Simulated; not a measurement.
**Debugging a calculation of Ge2Pt**

Intended: Ge2Pt, PBE, plane waves and PAW. The input:

```yaml
crystal:
  lattice:
    - [5.779, 0.0, 0.0]
    - [0.0, 6.197, 0.0]
    - [0.0, 0.0, 2.914]
  atoms:
    - { symbol: Ge, position: [0.17, 0.625, 0.0] }
    - { symbol: Ge, position: [0.83, 0.375, 0.0] }
    - { symbol: Ge, position: [0.0, 0.0, 0.0] }
    - { symbol: Ge, position: [0.67, 0.875, 0.5] }
    - { symbol: Pt, position: [0.33, 0.125, 0.5] }
    - { symbol: Pt, position: [0.5, 0.5, 0.5] }
basis:
  ecutwfc: 420
kpoints:
  mp_grid: { grid: [6, 6, 12] }
hamiltonian:
  xc: pbe
scf:
  occupations: { method: gaussian, width: 0.1 }
  max_iter: 83
output:
  forces: true
  stress: true
  eigenvalues: true
```

Command:

```bash
dft run input.yaml --threads 1 --pin off --max-ram 2560MiB --backend cpu --events-out ev --progress --plain --runs-dir out
```

From the log (HF is the Harris–Foulkes energy, dr2 the density residual in eV):

```text
Pseudopotential: Ge, paw, valence charge 14, recommended cutoff 420 eV (normal)
Pseudopotential: Pt, paw, valence charge 18, recommended cutoff 420 eV (normal)
Crystal: 6 atoms, lattice volume = 104.358 Å³
Basis set: ecut = 420 eV, 2031 PW (Γ), exchange–correlation on 80×90×40 points (8 copies of the dense FFT grid, shifted against one another)
Bands: 56, of which v1, the nominal top of the filled ones, is band 46 counted from 1 (45 counted from 0)
Symmetry: 2 space group operations
Space group: Pm (ITA 6), of the structure as read, at distance tolerance 4.7e-5 Å
k-points: 140 of 432 (time reversal used)
Initial density: superposition of atomic densities, corrected by the library's trained network
SCF iter   1: HF=-42225.813334 eV  Δρ=3.63e-3  dr2=1.31e-2
SCF iter   2: HF=-42225.814262 eV  Δρ=2.09e-3  dr2=5.94e-3
SCF iter   3: HF=-42225.813581 eV  Δρ=4.35e-4  dr2=5.44e-4
SCF iter   4: HF=-42225.813502 eV  Δρ=1.99e-4  dr2=9.25e-5
SCF iter   5: HF=-42225.813548 eV  Δρ=8.97e-5  dr2=1.78e-5
SCF iter   6: HF=-42225.813546 eV  Δρ=3.76e-5  dr2=2.59e-6
SCF iter   7: HF=-42225.813546 eV  Δρ=8.54e-6  dr2=1.60e-7
SCF iter   8: F=-42225.813546 eV  HF=-42225.813546 eV  Δρ=2.42e-6  dr2=1.36e-8
SCF 1 converged in 8 iterations: F = -42225.813546 eV  dr2 = 1.36e-8
SCF converged after 8 iterations
Free energy (F): -42225.813546 eV
E sigma→0 (E₀):  -42225.806792 eV
Entropy (-TS):   -0.013507 eV (-2.251 meV/atom)
Fermi energy:    14.779747 eV
--- Forces (eV/Å), atoms counted from 1 ---
  atom   1  Ge    -0.17756737    -0.37795518    -0.00000000
  atom   2  Ge     0.09448108     0.27237294     0.00000000
  atom   3  Ge     0.90675319     0.20075667    -0.00000000
  atom   4  Ge    -1.57024331    -0.30222064    -0.00000000
  atom   5  Pt    -0.25014264    -1.40683031    -0.00000000
  atom   6  Pt     0.99669664     1.61384023     0.00000000
--- Stress (GPa, compression-positive) ---
        8.769668       4.760035       0.000000
        4.760036      12.544794       0.000000
        0.000000       0.000000       7.901411
  P = ⅓ Tr σ = 9.7386 GPa (97.386 kbar)
```

Question: Which fault does the input hold?
A. Two atoms' positions swapped
B. A functional's name that the program doesn't know
C. Starting moments without spin polarisation
D. Plain mixing at a large step in a long cell
E. A cutoff meant in rydberg typed as eV

Answer: A. Two unlike atoms sit on each other's sites. The cure is the atoms on their own sites.

Mended input, as a difference (which also takes the iteration limit of the reference run):

```diff
 crystal:
   atoms:
-    - { symbol: Ge, position: [0.0, 0.0, 0.0] }
+    - { symbol: Ge, position: [0.33, 0.125, 0.5] }
-    - { symbol: Pt, position: [0.33, 0.125, 0.5] }
+    - { symbol: Pt, position: [0.0, 0.0, 0.0] }
 scf:
-  max_iter: 83
```

Result of the mended run: a pressure of 6.47 GPa, a largest force of 0.350 eV/Å, no gap. The faulty run's energy lay 348 meV per atom higher.

The mended run took 37 s on 1 thread of Intel(R) Xeon(R) Processor @ 2.70GHz (shared host), peak memory 0.69 GiB.